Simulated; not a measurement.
# One structure type, several compounds

Theory: DFT, PBE, all-electron LAPW, scalar-relativistic.

All compounds have space group P6_3mc with 4 atoms in the primitive cell. V0, B0 and B0′ come from third-order Birch–Murnaghan fits to pressures at five volumes, with shape and internal coordinates held; prototypes and MP cells needn't be known phases. No run is spin-polarised.

ZnS: Zn 2b (0.333 0.667 0.000), S 2b (0.333 0.667 0.385); shape as in a = 3.81 Å, b = 3.81 Å, c = 6.23 Å, α = 90.00°, β = 90.00°, γ = 120.00°; COD 9008878, reported, may be off; 8×8×5 mesh, smearing 0.03 eV; no spin
ZnO: Zn 2b (0.333 0.667 0.000), O 2b (0.333 0.667 0.382); shape as in a = 3.25 Å, b = 3.25 Å, c = 5.20 Å, α = 90.00°, β = 90.00°, γ = 120.00°; COD 9004178, measured; 11×11×6 mesh, smearing 0.02 eV; no spin
SiC: Si 2b (0.333 0.667 0.000), C 2b (0.333 0.667 0.385); shape as in a = 3.08 Å, b = 3.08 Å, c = 5.05 Å, α = 90.00°, β = 90.00°, γ = 120.00°; COD 9008875, reported; 15×15×8 mesh, smearing 0.08 eV; no spin
MgSe: Mg 2b (0.667 0.333 0.498), Se 2b (0.667 0.333 0.877); shape as in a = 4.22 Å, b = 4.22 Å, c = 6.82 Å, α = 90.00°, β = 90.00°, γ = 120.00°; MP-relaxed cell mp-1018040; 7×7×4 mesh, smearing 0.01 eV; no spin

| compound | V0 (Å³/atom) | B0 (GPa) | B0′ |
| --- | --- | --- | --- |
| ZnS | 20.23 | ? | 4.4 |
| ZnO | ? | ? | 4.4 |
| SiC | 10.52 | 212 | 3.9 |
| MgSe | 26.94 | 45 | 4.1 |

Task: What belongs in the row "ZnO", column "V0 (Å³/atom)"?

Result: 12.32.

Task: What belongs in the row "ZnO", column "B0 (GPa)"?

Result: 129.

Task: Give the missing entry: row "ZnS", column "B0 (GPa)".

Result: 69.

Timing: 37 timed runs behind this (inputs of 4 atoms) took 33 to 92 s of wall time each (median 49 s), on one thread of various Arm Neoverse and Intel Xeon processors (where recorded). Some hosts were shared, so the times are rough. The program was a development build.
